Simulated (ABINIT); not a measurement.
# SiO2 (P4_2/mnm) in ABINIT: relaxation of cell and atoms with PBEsol

Aim: the relaxation of cell and atoms of SiO2 with PBEsol.

Everything below comes from runs of ABINIT 10.8.3 (patched build). Logs are shortened: lines on timing, memory, paths and dates and some standing lists are left out, and cuts for length are marked. The log counts tension as positive stress, the text compression.

### 1 The crystal as given

Symmetry: P4_2/mnm, No. 136, tetragonal system. Conventional cell: a = 4.233 Å, b = 4.233 Å, c = 2.693 Å, α = 90.00°, β = 90.00°, γ = 90.00°. Around Si (site symmetry mmm) lie 6 O at 1.78 to 1.84 Å. Around O (site symmetry m2m) lie 3 Si at 1.78 to 1.84 Å.

The cell comes from a database or a generator and needn't be the stable form of this composition.

### 2 Relaxation of cell and atoms, PBEsol

The input, run.abi:

```
# Pseudopotentials
pp_dirpath "./"
pseudos "Si.GGA_PBE-JTH.xml, O.GGA_PBE-JTH.xml"

# Structure
acell 4.233169 4.233169 2.693495 Angstrom
rprim
     1.0000000000     0.0000000000     0.0000000000
     0.0000000000     1.0000000000     0.0000000000
     0.0000000000     0.0000000000     1.0000000000
ntypat 2
znucl 14 8
natom 6
typat 1 1 2 2 2 2
xred
     0.0000000000     0.0000000000     0.0000000000
     0.5000000000     0.5000000000     0.5000000000
     0.8068390000     0.1931610000     0.5000000000
     0.3068390000     0.3068390000     0.0000000000
     0.1931610000     0.8068390000     0.5000000000
     0.6931610000     0.6931610000     0.0000000000
chkprim 0
chksymtnons 0
tolsym 1.0e-6

# Plane-wave basis
ecut 23.0
pawecutdg 45.0
pawxcdev 0
pawovlp -1

# k points
kptopt 1
ngkpt 5 5 8
nshiftk 1
shiftk 0.0 0.0 0.0

# Exchange and correlation
ixc -116133

# Bands and occupations
nband 20
occopt 3
tsmear 0.05 eV

# SCF cycle
nstep 100
tolvrs 1.0e-9

# Output
iomode 3
prtwf 0
prtden 0
prteig 0
prtebands 0
prtvol 2

# Relaxation
ionmov 2
ntime 60
tolmxf 0.0002
optcell 2
dilatmx 1.08
ecutsm 0.5
```

Potentials or basis: JTH PAW PBE v2.0.

Command:

```sh
$ abinit run.abi > log 2>&1
```

run.abo:

```text
.Version 10.8.3 of ABINIT
 Symmetries : space group P4_2/m n m (#136); Bravais tP (primitive tetrag.)
================================================================================
 Values of the parameters that define the memory need of the present run
     intxc =       0    ionmov =       2      iscf =      17    lmnmax =       8
     lnmax =       4     mgfft =      40  mpssoang =       2    mqgrid =    3001
     natom =       6  nloc_mem =       2    nspden =       1   nspinor =       1
    nsppol =       1      nsym =      16    n1xccc =       1    ntypat =       2
    occopt =       3   xclevel =       2
       mpw =        2188          nfft =       38400          nkpt =          30
 PAW method is used; the additional fine FFT grid is defined by:
   mgfftf=        54    nfftf =    104976
================================================================================
================================================================================

--------------------------------------------------------------------------------
------------- Echo of variables that govern the present computation ------------
--------------------------------------------------------------------------------
 -outvars: echo values of preprocessed input variables --------
            acell      7.9995300547E+00  7.9995300547E+00  5.0899678715E+00 Bohr
              amu      2.80855000E+01  1.59994000E+01
          chkprim           0
      chksymtnons           0
          dilatmx      1.08000000E+00
             ecut      2.30000000E+01 Hartree
           ecutsm      5.00000000E-01 Hartree
           ionmov           2
              ixc     -116133
         kptrlatt        5    0    0      0    5    0      0    0    8
          kptrlen      3.99976503E+01
            natom           6
            nband          20
            ngfft          40      40      24
          ngfftdg          54      54      36
             nkpt          30
            nstep         100
             nsym          16
            ntime          60
           ntypat           2
           occopt           3
          optcell           2
        pawecutdg      4.50000000E+01 Hartree
          pawovlp     -1.0000000000E+00
         pawxcdev           0
           prtden           0
        prtebands           0
           prteig           0
           prtvol           2
            prtwf           0
          spgroup         136
           tolmxf      2.00000000E-04
           tolsym      1.00000000E-06
           tolvrs      1.00000000E-09
           tsmear      1.83746611E-03 Hartree
            typat      1  1  2  2  2  2
           useylm           1
           xangst      0.0000000000E+00  0.0000000000E+00  0.0000000000E+00
                       2.1165845000E+00  2.1165845000E+00  1.3467475000E+00
                       3.4154858428E+00  8.1768315721E-01  1.3467475000E+00
                       1.2989013428E+00  1.2989013428E+00  0.0000000000E+00
                       8.1768315721E-01  3.4154858428E+00  1.3467475000E+00
                       2.9342676572E+00  2.9342676572E+00  0.0000000000E+00
            xcart      0.0000000000E+00  0.0000000000E+00  0.0000000000E+00
                       3.9997650273E+00  3.9997650273E+00  2.5449839358E+00
                       6.4543328298E+00  1.5451972249E+00  2.5449839358E+00
                       2.4545678024E+00  2.4545678024E+00  0.0000000000E+00
                       1.5451972249E+00  6.4543328298E+00  2.5449839358E+00
                       5.5449622522E+00  5.5449622522E+00  0.0000000000E+00
             xred      0.0000000000E+00  0.0000000000E+00  0.0000000000E+00
                       5.0000000000E-01  5.0000000000E-01  5.0000000000E-01
                       8.0683900000E-01  1.9316100000E-01  5.0000000000E-01
                       3.0683900000E-01  3.0683900000E-01  0.0000000000E+00
                       1.9316100000E-01  8.0683900000E-01  5.0000000000E-01
                       6.9316100000E-01  6.9316100000E-01  0.0000000000E+00
            znucl       14.00000    8.00000

================================================================================

 chkinp: Checking input parameters for consistency.

================================================================================
== DATASET  1 ==================================================================

--- !DatasetInfo
iteration_state: {dtset: 1, }
dimensions: {natom: 6, nkpt: 30, mband: 20, nsppol: 1, nspinor: 1, nspden: 1, mpw: 2188, }
cutoff_energies: {ecut:  23.0, pawecutdg:  45.0, }
electrons: {nelect:   3.20000000E+01, charge:   0.00000000E+00, occopt:   3.00000000E+00, tsmear:   1.83746611E-03, }
meta: {optdriver: 0, ionmov: 2, optcell: 2, iscf: 17, paral_kgb: 0, }
...

 Real(R)+Recip(G) space primitive vectors, cartesian coordinates (Bohr,Bohr^-1):
 R(1)=  7.9995301  0.0000000  0.0000000  G(1)=  0.1250073  0.0000000  0.0000000
 R(2)=  0.0000000  7.9995301  0.0000000  G(2)=  0.0000000  0.1250073  0.0000000
[... 932 lines left out ...]
    3       0.000188037069     -0.000188037069      0.000000000000
    4       0.000188037069      0.000188037069      0.000000000000
    5      -0.000188037069      0.000188037069      0.000000000000
    6      -0.000188037069     -0.000188037069      0.000000000000

 cartesian coordinates (angstrom) at end:
    1     -0.00000000000000     0.00000000000000     0.00000000000000
    2      2.09244554270516     2.09244554270516     1.33644787168846
    3      3.37332827413832     0.81156281127200     1.33644787168846
    4      1.28088273143316     1.28088273143316    -0.00000000000000
    5      0.81156281127200     3.37332827413832     1.33644787168846
    6      2.90400835397715     2.90400835397715     0.00000000000000

 cartesian forces (hartree/bohr) at end:
    1     -0.00000000000000    -0.00000000000000    -0.00000000000000
    2     -0.00000000000000    -0.00000000000000    -0.00000000000000
    3     -0.00002377718554     0.00002377718554    -0.00000000000000
    4     -0.00002377718554    -0.00002377718554    -0.00000000000000
    5      0.00002377718554    -0.00002377718554    -0.00000000000000
    6      0.00002377718554     0.00002377718554    -0.00000000000000
 frms,max,avg= 1.5851457E-05 2.3777186E-05   0.000E+00  0.000E+00  0.000E+00 h/b

 cartesian forces (eV/Angstrom) at end:
    1     -0.00000000000000    -0.00000000000000    -0.00000000000000
    2     -0.00000000000000    -0.00000000000000    -0.00000000000000
    3     -0.00122267204018     0.00122267204018    -0.00000000000000
    4     -0.00122267204018    -0.00122267204018    -0.00000000000000
    5      0.00122267204018    -0.00122267204018    -0.00000000000000
    6      0.00122267204018     0.00122267204018    -0.00000000000000
 frms,max,avg= 8.1511469E-04 1.2226720E-03   0.000E+00  0.000E+00  0.000E+00 e/A
 length scales=  7.908298018178  7.908298018178  5.051040918087 bohr
              =  4.184891085410  4.184891085410  2.672895743377 angstroms
 Fermi (or HOMO) energy (hartree) =   0.37142   Average Vxc (hartree)=  -0.45860
 Eigenvalues (hartree) for nkpt=  30  k points:
 kpt#   1, nband= 20, wtk=  0.00500, kpt=  0.0000  0.0000  0.0000 (reduced coord)
  -0.53236   -0.39769   -0.39769   -0.38934   -0.10562    0.05759    0.05759    0.06351
   0.09568    0.10741    0.18028    0.18028    0.20192    0.26263    0.26263    0.29540
   0.49532    0.53542    0.59907    0.59907
      occupation numbers for kpt#   1
   2.00000    2.00000    2.00000    2.00000    2.00000    2.00000    2.00000    2.00000
   2.00000    2.00000    2.00000    2.00000    2.00000    2.00000    2.00000    2.00000
   0.00000    0.00000    0.00000    0.00000
 kpt#   2, nband= 20, wtk=  0.02000, kpt=  0.2000  0.0000  0.0000 (reduced coord)
  -0.52466   -0.42893   -0.39381   -0.37424   -0.09543    0.02194    0.06254    0.08972
   0.10151    0.13402    0.16671    0.18355    0.20414    0.23229    0.26011    0.28390
   0.51783    0.54823    0.60297    0.60356
      occupation numbers for kpt#   2
   2.00000    2.00000    2.00000    2.00000    2.00000    2.00000    2.00000    2.00000
   2.00000    2.00000    2.00000    2.00000    2.00000    2.00000    2.00000    2.00000
   0.00000    0.00000    0.00000    0.00000
 kpt#   3, nband= 20, wtk=  0.02000, kpt=  0.4000  0.0000  0.0000 (reduced coord)
[... 208 lines left out ...]
  -0.42372   -0.42181   -0.37861   -0.37527   -0.08400   -0.06448    0.00471    0.01349
   0.04152    0.07795    0.14946    0.17192    0.20516    0.20955    0.22666    0.23336
   0.58041    0.58866    0.67148    0.69160
      occupation numbers for kpt#  29
   2.00000    2.00000    2.00000    2.00000    2.00000    2.00000    2.00000    2.00000
   2.00000    2.00000    2.00000    2.00000    2.00000    2.00000    2.00000    2.00000
   0.00000    0.00000    0.00000    0.00000
 kpt#  30, nband= 20, wtk=  0.02000, kpt=  0.4000  0.4000  0.5000 (reduced coord)
  -0.42130   -0.42002   -0.37759   -0.37538   -0.10067   -0.09247   -0.00401   -0.00099
   0.08198    0.12376    0.12931    0.16612    0.22108    0.22369    0.23227    0.23991
   0.55799    0.55949    0.69199    0.69812
      occupation numbers for kpt#  30
   2.00000    2.00000    2.00000    2.00000    2.00000    2.00000    2.00000    2.00000
   2.00000    2.00000    2.00000    2.00000    2.00000    2.00000    2.00000    2.00000
   0.00000    0.00000    0.00000    0.00000
 Total charge density [el/Bohr^3]
)     Maximum=    1.0661E+00  at reduced coord.    0.2222    0.8148    0.5000
)Next maximum=    1.0661E+00  at reduced coord.    0.1852    0.7778    0.5000
)     Minimum=   -1.8795E-02  at reduced coord.    0.0000    0.0000    0.0000
)Next minimum=   -1.8795E-02  at reduced coord.    0.5000    0.5000    0.5000
   Integrated=    3.2000E+01

--- !EnergyTerms
iteration_state     : {dtset: 1, itime: 6, icycle: 1, }
comment             : Components of total free energy in Hartree
kinetic             :  3.47209665521615E+01
hartree             :  1.58513945745361E+01
xc                  : -1.67755334019652E+01
Ewald energy        : -6.38099626426500E+01
psp_core            :  2.81935638321205E+00
local_psp           : -5.32337296054498E+01
PAW spherical_terms :  7.77787963951911E+00
internal            : -7.26496285006364E+01
'-kT*entropy'       :  2.50654162397076E-15
total_energy        : -7.26496285006364E+01
total_energy_eV     : -1.97689710175785E+03
...

--- !EnergyTermsDC
iteration_state     : {dtset: 1, itime: 6, icycle: 1, }
comment             : '"Double-counting" decomposition of free energy'
band_energy         : -5.64505457165468E-01
Ewald energy        : -6.38099626426500E+01
psp_core            :  2.81935638321205E+00
xc_dc               : -1.34403176344807E+01
PAW spherical_terms :  2.34580224719191E+00
internal            : -7.26496271038923E+01
'-kT*entropy'       :  2.50654162397076E-15
total_energy_dc     : -7.26496271038923E+01
total_energy_dc_eV  : -1.97689706375050E+03
...

--- !EnergyTermsWithPAWCore
iteration_state     : {dtset: 1, itime: 6, icycle: 1, }
comment             : 'Components of total free energy, including PAW core contributions'
Total energy        : -8.79395099898686E+02
Total energy DC     : -8.79395098501942E+02
Total energy (eV)   : -2.39295597261662E+04
Total energy DC (eV): -2.39295596881589E+04
...

 rms coord change=  5.1058E-04   atom, delta coord (reduced):
     1       -0.000000000000      0.000000000000      0.000000000000
     2        0.000000000000      0.000000000000      0.000000000000
     3       -0.000765865648      0.000765865648      0.000000000000
     4       -0.000765865648     -0.000765865648     -0.000000000000
     5        0.000765865648     -0.000765865648      0.000000000000
     6        0.000765865648      0.000765865648      0.000000000000

 Cartesian components of stress tensor (hartree/bohr^3)
  sigma(1 1)= -6.90932302E-07  sigma(3 2)=  0.00000000E+00
  sigma(2 2)= -6.90932302E-07  sigma(3 1)=  0.00000000E+00
  sigma(3 3)=  1.18063866E-06  sigma(2 1)=  0.00000000E+00

-Cartesian components of stress tensor (GPa)         [Pressure=  1.9734E-03 GPa]
- sigma(1 1)= -2.03279301E-02  sigma(3 2)=  0.00000000E+00
- sigma(2 2)= -2.03279301E-02  sigma(3 1)=  0.00000000E+00
- sigma(3 3)=  3.47355887E-02  sigma(2 1)=  0.00000000E+00

== END DATASET(S) ==============================================================
================================================================================

 -outvars: echo values of variables after computation  --------
            acell      7.9082980182E+00  7.9082980182E+00  5.0510409181E+00 Bohr
           etotal     -7.2649627104E+01
            fcart     -0.0000000000E+00 -1.1293772630E-21 -0.0000000000E+00
                      -0.0000000000E+00 -1.1293772630E-21 -0.0000000000E+00
                      -2.3777185542E-05  2.3777185542E-05 -0.0000000000E+00
                      -2.3777185542E-05 -2.3777185542E-05 -0.0000000000E+00
                       2.3777185542E-05 -2.3777185542E-05 -0.0000000000E+00
                       2.3777185542E-05  2.3777185542E-05 -0.0000000000E+00
           strten     -6.9093230213E-07 -6.9093230213E-07  1.1806386629E-06
                       0.0000000000E+00  0.0000000000E+00  0.0000000000E+00
           xangst     -5.2735167920E-20  6.0779193634E-21  1.4034356736E-31
                       2.0924455427E+00  2.0924455427E+00  1.3364478717E+00
                       3.3733282741E+00  8.1156281127E-01  1.3364478717E+00
                       1.2808827314E+00  1.2808827314E+00 -6.1649098441E-32
                       8.1156281127E-01  3.3733282741E+00  1.3364478717E+00
                       2.9040083540E+00  2.9040083540E+00  3.4233623316E-31
             xred     -1.2601323868E-20  1.4523482785E-21  5.2506188357E-32
                       5.0000000000E-01  5.0000000000E-01  5.0000000000E-01
                       8.0607313435E-01  1.9392686565E-01  5.0000000000E-01
                       3.0607313435E-01  3.0607313435E-01 -2.3064535380E-32
                       1.9392686565E-01  8.0607313435E-01  5.0000000000E-01
                       6.9392686565E-01  6.9392686565E-01  1.2807691209E-31
 Calculation completed.
```

It took 3.9 min on 1 thread of Arm Neoverse V2, shared host; peak memory 0.14 GiB.

Results:

| Item | Value |
| --- | --- |
| Free energy | -1976.8971 eV |
| Relaxed volume | 7.80 Å³/atom |
| Relaxed cell | a = 4.185 Å, b = 4.185 Å, c = 2.673 Å, α = 90.00°, β = 90.00°, γ = 90.00° |
| Space group after relaxing (to 0.05 Å) | P4_2/mnm (No. 136) |
| Energy gained by relaxing | 6.4 meV/atom |
| Ionic steps | 6 |
| Pressure after relaxing | 0.0 GPa |
| Band gap on the k mesh | 5.44 eV, direct |

Step by step:
| step | energy change (eV) | largest force (eV/Å) | pressure (GPa) | volume (Å³) |
| --- | --- | --- | --- | --- |
| 1 | 0.0000 | 0.0880 | -8.54 | 48.27 |
| 2 | -0.0364 | 0.1116 | -0.64 | 47.02 |
| 3 | -0.0374 | 0.0993 | -0.05 | 46.90 |
| 4 | -0.0384 | 0.0374 | 0.34 | 46.78 |
| 5 | -0.0385 | 0.0107 | 0.12 | 46.80 |
| 6 | -0.0386 | 0.0017 | 0.00 | 46.81 |

Final structure:
```cif
data_structure
_symmetry_space_group_name_H-M 'P 1'
_symmetry_Int_Tables_number 1
_cell_length_a 4.1849
_cell_length_b 4.1849
_cell_length_c 2.6729
_cell_angle_alpha 90.000
_cell_angle_beta 90.000
_cell_angle_gamma 90.000
_cell_volume 46.81
loop_
_atom_site_label
_atom_site_type_symbol
_atom_site_fract_x
_atom_site_fract_y
_atom_site_fract_z
_atom_site_occupancy
Si1 Si 0.00000 0.00000 0.00000 1
Si2 Si 0.50000 0.50000 0.50000 1
O1 O 0.80607 0.19393 0.50000 1
O2 O 0.30607 0.30607 0.00000 1
O3 O 0.19393 0.80607 0.50000 1
O4 O 0.69393 0.69393 0.00000 1
```

Caveat: the PAW data sets were made with another functional, which shifts forces and pressure a little; the atomic spheres overlap.

### 3 For comparison

An earlier run on the cell as given: functional PBE; potentials or basis JTH PAW PBE v2.0; cutoff 626 eV; k mesh 6 × 6 × 10; occupations fermi-dirac, width 0.05 eV; no spin polarisation.

- Pressure: -2.4 GPa
- Largest force: 0.068 eV/Å
- Band gap on the k mesh: 4.99 eV, direct
- Valence electrons inside the program's atomic spheres: Si 1.65; O 4.70
